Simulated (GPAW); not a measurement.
# SnSb (Fm-3m) in GPAW: single point with PBE

Aim: the single point of SnSb with PBE.

Program: GPAW 26.7.0. These are calculated values, not measurements. Logs are shortened: lines on timing, memory, paths and dates and some standing lists are left out, and cuts for length are marked. The log counts tension as positive stress, the text compression.

### Step 1. The crystal as given

Symmetry: Fm-3m, No. 225, cubic system. The conventional cell has a = 6.130 Å, b = 6.130 Å, c = 6.130 Å, α = 90.00°, β = 90.00°, γ = 90.00°. Sb (site symmetry m-3m) has 6 Sn at 3.07 Å as nearest neighbours. Sn (site symmetry m-3m) is surrounded by 6 Sb at 3.07 Å.

Measurements of this composition are mostly on another form, of space group No. 166.

### Step 2. Single point, PBE

The input, run.py:

```python
from ase.io import read
from gpaw import PW
from gpaw.dft import DFT

atoms = read('SnSb.cif')

dft = DFT(atoms,
          mode=PW(600),
          xc='PBE',
          kpts={'size': (8, 8, 8), 'gamma': True},
          occupations={'name': 'fermi-dirac', 'width': 0.05},
          nbands=25,
          convergence={'density': 1e-05, 'energy': 1e-05},
          maxiter=150,
          txt='gpaw.txt')
print(f'Energy: {dft.calculate_energy():.6f} eV')
print('Forces (eV/A):')
print(dft.calculate_forces().round(4))
print('Stress (eV/A^3):', dft.calculate_stress().round(6))
dft.write_gpw_file('gs.gpw')
```

The input, SnSb.cif:

```cif
data_SnSb
_cell_length_a 4.33456457
_cell_length_b 4.33456457
_cell_length_c 4.33456457
_cell_angle_alpha 60.00000000
_cell_angle_beta 60.00000000
_cell_angle_gamma 60.00000000
_space_group_name_H-M_alt 'P1'
_space_group_name_Hall 'P 1'
_space_group_IT_number 1
loop_
_space_group_symop_operation_xyz
'x,y,z'
loop_
_atom_site_label
_atom_site_type_symbol
_atom_site_symmetry_multiplicity
_atom_site_Wyckoff_symbol
_atom_site_fract_x
_atom_site_fract_y
_atom_site_fract_z
_atom_site_occupancy
Sb1 Sb 1 a 0.5000000000 0.5000000000 0.5000000000 1
Sn1 Sn 1 a 0.0000000000 0.0000000000 0.0000000000 1
```

Potentials or basis: GPAW PAW data sets (gpaw-data 1.2.1), pw.

On the command line:

```bash
> OMP_NUM_THREADS=1 python run.py
```

gpaw.txt:

```text
Diagonalizing LCAO Hamiltonian
Converting LCAO to pw mode

                   Sb

       Sn

Atoms  # Å, Bohr magnetons
|   | symbol |        x |        y |        z |    initial magnetic moments |
|---|--------|----------|----------|----------|-----------------------------|
| 0 |     Sb | 4.334565 | 2.502562 | 1.769579 | ( 0.0000,  0.0000,  0.0000) |
| 1 |     Sn | 0.000000 | 0.000000 | 0.000000 | ( 0.0000,  0.0000,  0.0000) |

Unit cell  # Å
| periodic |        x |        y |        z |  lengths |    angles |
|----------|----------|----------|----------|----------|-----------|
|      yes | 4.334565 | 0.000000 | 0.000000 | 4.334565 | 60.000000 |
|      yes | 2.167282 | 3.753843 | 0.000000 | 4.334565 | 60.000000 |
|      yes | 2.167282 | 1.251281 | 3.539157 | 4.334565 | 60.000000 |

Number of symmetries: 48
Symmetry operations  # r_c * U_cc + t_c -> r_c
|    | kind |            matrix            |
|----|------|------------------------------|
|  0 |  σ   |  1, 0, 0,  1, 0,-1,  1,-1, 0 |
|  1 |  C2  |  1, 0, 0,  1,-1, 0,  1, 0,-1 |
|  2 |  E   |  1, 0, 0,  0, 1, 0,  0, 0, 1 |
|  3 |  σ   |  1, 0, 0,  0, 0, 1,  0, 1, 0 |
|  4 |  C4  |  1, 0,-1,  1, 0, 0,  1,-1, 0 |
|  5 |  S6  |  1, 0,-1,  1,-1, 0,  1, 0, 0 |
|  6 |  σ   |  1, 0,-1,  0, 1,-1,  0, 0,-1 |
|  7 |  C3  |  1, 0,-1,  0, 0,-1,  0, 1,-1 |
|  8 |  S6  |  1,-1, 0,  1, 0, 0,  1, 0,-1 |
|  9 |  C4  |  1,-1, 0,  1, 0,-1,  1, 0, 0 |
| 10 |  C3  |  1,-1, 0,  0,-1, 1,  0,-1, 0 |
| 11 |  σ   |  1,-1, 0,  0,-1, 0,  0,-1, 1 |
| 12 |  σ   |  0, 1, 0,  1, 0, 0,  0, 0, 1 |
| 13 |  C4  |  0, 1, 0,  0, 1,-1, -1, 1, 0 |
| 14 |  C3  |  0, 1, 0,  0, 0, 1,  1, 0, 0 |
| 15 |  S6  |  0, 1, 0, -1, 1, 0,  0, 1,-1 |
| 16 |  C2  |  0, 1,-1,  1, 0,-1,  0, 0,-1 |
| 17 |  σ   |  0, 1,-1,  0, 1, 0, -1, 1, 0 |
| 18 |  S4  |  0, 1,-1,  0, 0,-1,  1, 0,-1 |
| 19 |  C4  |  0, 1,-1, -1, 1, 0,  0, 1, 0 |
| 20 |  C3  |  0, 0, 1,  1, 0, 0,  0, 1, 0 |
| 21 |  σ   |  0, 0, 1,  0, 1, 0,  1, 0, 0 |
| 22 |  S6  |  0, 0, 1,  0,-1, 1, -1, 0, 1 |
| 23 |  C4  |  0, 0, 1, -1, 0, 1,  0,-1, 1 |
| 24 |  S4  |  0, 0,-1,  1, 0,-1,  0, 1,-1 |
| 25 |  C3  |  0, 0,-1,  0, 1,-1,  1, 0,-1 |
| 26 |  C2  |  0, 0,-1,  0,-1, 0, -1, 0, 0 |
| 27 |  S6  |  0, 0,-1, -1, 0, 0,  0,-1, 0 |
| 28 |  S4  |  0,-1, 1,  1,-1, 0,  0,-1, 0 |
| 29 |  C4  |  0,-1, 1,  0, 0, 1, -1, 0, 1 |
| 30 |  C2  |  0,-1, 1,  0,-1, 0,  1,-1, 0 |
| 31 |  σ   |  0,-1, 1, -1, 0, 1,  0, 0, 1 |
| 32 |  C3  |  0,-1, 0,  1,-1, 0,  0,-1, 1 |
| 33 |  S6  |  0,-1, 0,  0, 0,-1, -1, 0, 0 |
| 34 |  S4  |  0,-1, 0,  0,-1, 1,  1,-1, 0 |
| 35 |  C2  |  0,-1, 0, -1, 0, 0,  0, 0,-1 |
| 36 |  C2  | -1, 1, 0,  0, 1, 0,  0, 1,-1 |
| 37 |  S6  | -1, 1, 0,  0, 1,-1,  0, 1, 0 |
| 38 |  S4  | -1, 1, 0, -1, 0, 1, -1, 0, 0 |
| 39 |  C3  | -1, 1, 0, -1, 0, 0, -1, 0, 1 |
| 40 |  S6  | -1, 0, 1,  0, 0, 1,  0,-1, 1 |
| 41 |  C2  | -1, 0, 1,  0,-1, 1,  0, 0, 1 |
| 42 |  C3  | -1, 0, 1, -1, 1, 0, -1, 0, 0 |
| 43 |  S4  | -1, 0, 1, -1, 0, 0, -1, 1, 0 |
| 44 |  C2  | -1, 0, 0,  0, 0,-1,  0,-1, 0 |
| 45 |  i   | -1, 0, 0,  0,-1, 0,  0, 0,-1 |
| 46 |  σ   | -1, 0, 0, -1, 1, 0, -1, 0, 1 |
| 47 |  C2  | -1, 0, 0, -1, 0, 1, -1, 1, 0 |

BZ-sampling:
  Number of BZ points: 512
  Number of IBZ points: 29

  Monkhorst-Pack size: [8, 8, 8]
  Monkhorst-Pack shift: [0.0625, 0.0625, 0.0625]

K-points  # in reciprocal-cell coordinates
|     |                                coordinates |     weight |
|-----|--------------------------------------------|------------|
|   0 | (  0.00000000,   0.00000000,   0.00000000) | 0.00195312 |
|   1 | (  0.12500000,   0.12500000,   0.00000000) | 0.01171875 |
|   2 | (  0.12500000,   0.12500000,   0.12500000) | 0.01562500 |
|   3 | (  0.25000000,   0.12500000,   0.12500000) | 0.02343750 |
|   4 | (  0.25000000,   0.25000000,   0.00000000) | 0.01171875 |
|   5 | (  0.25000000,   0.25000000,   0.12500000) | 0.04687500 |
|   6 | (  0.25000000,   0.25000000,   0.25000000) | 0.01562500 |
|   7 | (  0.37500000,   0.25000000,  -0.37500000) | 0.04687500 |
|   8 | (  0.37500000,   0.25000000,   0.12500000) | 0.04687500 |
|   9 | (  0.37500000,   0.25000000,   0.25000000) | 0.04687500 |
| ... |                                            |            |
|  28 | (  0.50000000,   0.50000000,   0.50000000) | 0.00781250 |

Plane wave coefficients: 1936
Cutoff: 600.0 eV

Spin-components: 1 (collinear spins)
Bands:           25
Projectors:      12
Spin-degeneracy: 2
Datatype:        complex128

Density:
  Valence electrons: 29.0
  Components: 1
  Grid points: [25 25 25]
  Charge: 0.0  # |e|

Potential:
  Grid points: [25 25 25]

species:
  Sb:
    name:    Antimony
    Z:       51.0
    valence: 15
    core:    36
    charge:  0.0  # [|e|]
    compensation charges:
      type: gauss
      rc: 0.36  # [Å]
      lmax: 2
    cutoffs:
      filter: 2.23  # [Å]
      core: 2.23  # [Å]
    projectors
    | kind |    occ | energy [eV] | rcut [Å] |
    |------|--------|-------------|----------|
    |   5s |  2.000 |     -12.815 |    1.154 |
    |   5p |  3.000 |      -4.830 |    1.233 |
    |   4d | 10.000 |     -33.514 |    1.196 |
    |    s |        |      14.396 |    1.154 |
    |    p |        |      22.381 |    1.233 |
    |    d |        |      -6.303 |    1.196 |

    Using partial waves for Sb as LCAO basis

  Sn:
    name:    Tin
    Z:       50.0
    valence: 14
    core:    36
    charge:  0.0  # [|e|]
    compensation charges:
      type: gauss
      rc: 0.38  # [Å]
      lmax: 2
    cutoffs:
      filter: 2.23  # [Å]
      core: 2.35  # [Å]
    projectors
    | kind |    occ | energy [eV] | rcut [Å] |
    |------|--------|-------------|----------|
    |   5s |  2.000 |     -10.538 |    1.201 |
    |   5p |  2.000 |      -3.696 |    1.270 |
    |   4d | 10.000 |     -25.845 |    1.185 |
    |    s |        |      16.674 |    1.201 |
    |    p |        |      23.515 |    1.270 |
    |    d |        |       1.367 |    1.185 |

    Using partial waves for Sn as LCAO basis

Reference energy: -344292.251555  # eV

eigensolver:
  PPCG
  Converge bands: occupied
  niter=2

density mixing:
  MSR1-Mixer
  Pratt-step length: 0.05
  Maximum mixing coefficient: 0.75
  Old densities: 10
  SVD Regularization: 0.005
  Good broyden scale: 1.0
  Trust region scale: 1.0
  Backstep threshold: 4.0
  History deletion threshold: 6.0
  Fourier metric: weight=20.0, sigma=0.015

occupation numbers:
  Fermi-Dirac:
    width: 0.0500  # eV

poisson solver:
  ecut: 4800.0  # eV

xc functional:
  name: PBE with 2 nearest neighbor stencil

convergence criteria:
- Maximum integral of absolute [dens]ity change: 1e-05 electrons / valence electron
- Maximum [total energy] change in last 3 cyles: 1e-05 eV / valence electron
- Maximum integral of absolute [eigenst]ate change: 4e-08 eV^2 / valence electron
maximum number of iterations: 150

SCF iterations
|iter     | |      energy | eigst |  dens |
|---------|-|-------------|-------|-------|
|iter:   1| |   -8.447456 | +0.18 |       |
|iter:   2| |   -8.450611 | -2.22 | -1.70 |
|iter:   3| |   -8.449711 | -2.73 | -1.72 |
|iter:   4| |   -8.452429 | -3.68 | -2.23 |
|iter:   5| |   -8.452692 | -4.63 | -2.82 |
|iter:   6| |   -8.452709c| -5.75 | -3.37 |
|iter:   7| |   -8.452713c| -6.76 | -3.91 |
|iter:   8| |   -8.452714c| -7.84c| -4.66 |
|iter:   9| |   -8.452714c| -8.54c| -5.35c|
SCF steps: 9
Energy contributions relative to reference atoms: (reference = -344292.251555)

Energy contributions:
  Kinetic:           5.183929
  Coulomb:          -5.416534
  Zero:              0.181258
  External:          0.000000
  Xc:               -8.398867
  Entropy:          -0.005000
  Spinorbit:         0.000000
  ----------------------------
  Free energy:      -8.455214
  Extrapolated:     -8.452714

Forces  # eV/Ang
|       x |        y |       z |
|---------|----------|---------|
| 0.00000 | -0.00000 | 0.00000 |  # Sb   0
| 0.00000 | -0.00000 | 0.00000 |  # Sn   1

Stress tensor  # eV/Ang^3
|         x |         y |         z |
|-----------|-----------|-----------|
| -0.008008 |  0.000000 |  0.000000 |
|  0.000000 | -0.008008 | -0.000000 |
|  0.000000 |  0.000000 | -0.008008 |

Writing to gs.gpw (mode='')

  __  _  _
 | _ |_)|_||  |
 |__||  | ||/\| - 26.7.0

Input parameters:
  mode=PW(ecut=600.0),
  convergence={'density': 1e-05, 'energy': 1e-05},
  kpts=MonkhorstPack(size=(8, 8, 8), gamma=True),
  maxiter=150,
  nbands=25,
  occupations=Occupations(name='fermi-dirac', width=0.05),
  xc=XC(name='PBE')
# Writing to gs.gpw (mode='')
```

It took 19 s on 1 thread of Arm Neoverse V2, shared host; peak memory 0.18 GiB.

What came out:

| Property | Result |
| --- | --- |
| Free energy | -8.4552 eV |
| Pressure | 1.3 GPa |
| Band gap on the k mesh | none (metal or under the smearing width) |

The run has no spin-orbit coupling, so splittings on Sb are missing.

### Step 3. For comparison

An earlier run on the cell as given: functional PBE; potentials or basis GPAW PAW data sets (gpaw-data 1.2.1); cutoff 600 eV; basis pw; k mesh 8 × 8 × 8; occupations fermi-dirac, width 0.05 eV; no spin polarisation.

* Pressure: 1.3 GPa
* Band gap on the k mesh: none (metal or under the smearing width)
